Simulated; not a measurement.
An input and the part of its output that reports the observables at the nuclei.

The start is a computed structure from the Materials Project (it need not be an observed phase).

```yaml
crystal:
  lattice:
    - [2.8167559445, 1.6262548028, 4.02581659]
    - [-2.8167559445, 1.6262548028, 4.02581659]
    - [0.0, -3.2525096056, 4.02581659]
  atoms:
    - { symbol: B, position: [0.30861965, 0.80644137, 0.80644137] }
    - { symbol: B, position: [0.80644137, 0.80644137, 0.30861965] }
    - { symbol: B, position: [0.80644137, 0.30861965, 0.80644137] }
    - { symbol: B, position: [0.69138035, 0.19355863, 0.19355863] }
    - { symbol: B, position: [0.19355863, 0.19355863, 0.69138035] }
    - { symbol: B, position: [0.19355863, 0.69138035, 0.19355863] }
    - { symbol: B, position: [0.67011697, 0.99407128, 0.99407128] }
    - { symbol: B, position: [0.99407128, 0.99407128, 0.67011697] }
    - { symbol: B, position: [0.99407128, 0.67011697, 0.99407128] }
    - { symbol: B, position: [0.32988303, 0.00592872, 0.00592872] }
    - { symbol: B, position: [0.00592872, 0.00592872, 0.32988303] }
    - { symbol: B, position: [0.00592872, 0.32988303, 0.00592872] }
    - { symbol: C, position: [0.60986435, 0.60986435, 0.60986435] }
    - { symbol: C, position: [0.39013565, 0.39013565, 0.39013565] }
    - { symbol: C, position: [0.5, 0.5, 0.5] }
kpoints:
  mp_grid: { grid: [7, 7, 7] }
scf:
  occupations: { method: fermi_dirac, width: 0.05 }
hamiltonian:
  xc: pbe
  pseudopotentials: { kind: paw, frozen_core: stored }
output:
  forces: true
  stress: true
  populations: true
  efg: { quadrupole_moments_barn: { B: 0.04059 } }
  write_density: true
  write_potential: true
  elf: true
  volumetric_format: npy
relax:
  f_tol: 0.02
  max_steps: 60
```

```sh
dft run input.yaml --threads 1 --pin off --max-ram 3072MiB --backend cpu --events-out ev --progress --plain --runs-dir out
```

The run relaxes the ions first, and the block belongs to the relaxed positions.

Of the output, the block on the nuclei alone is shown; the set-up, the SCF iterations, energies, forces and stress are cut. One atom of each set with nearly equal values is shown.

```
--- PAW observables at the nuclei: V_zz in 10²¹ V/m², potentials from the cell's mean, atoms counted from 1 ---
  atom   1  B  V_zz =    +0.590335   η = 0.0403   by run symmetry: allowed   C_q = +0.5794 MHz
            electrostatic potential = -325.080198 V   contact ρ = none
  atom   7  B  V_zz =    -1.318544   η = 0.0804   by run symmetry: allowed   C_q = -1.2941 MHz
            electrostatic potential = -325.963690 V   contact ρ = none
  atom  13  C  V_zz =    -0.108069   η = 0.0000   by run symmetry: allowed
            electrostatic potential = -415.041327 V   contact ρ = none
  atom  15  C  V_zz =    -8.060398   η = 0.0000   by run symmetry: allowed
            electrostatic potential = -412.978145 V   contact ρ = none
```

The relaxation (4 steps) took 26 s of wall time (26 s of CPU time) and 0.52 GiB at its peak, on 1 thread of Intel Xeon Platinum 8488C (Sapphire Rapids) (x86_64; 16 cores open to the job, memory cap 3.0 GiB, no GPU), a shared host with a load of 0.1 a core.
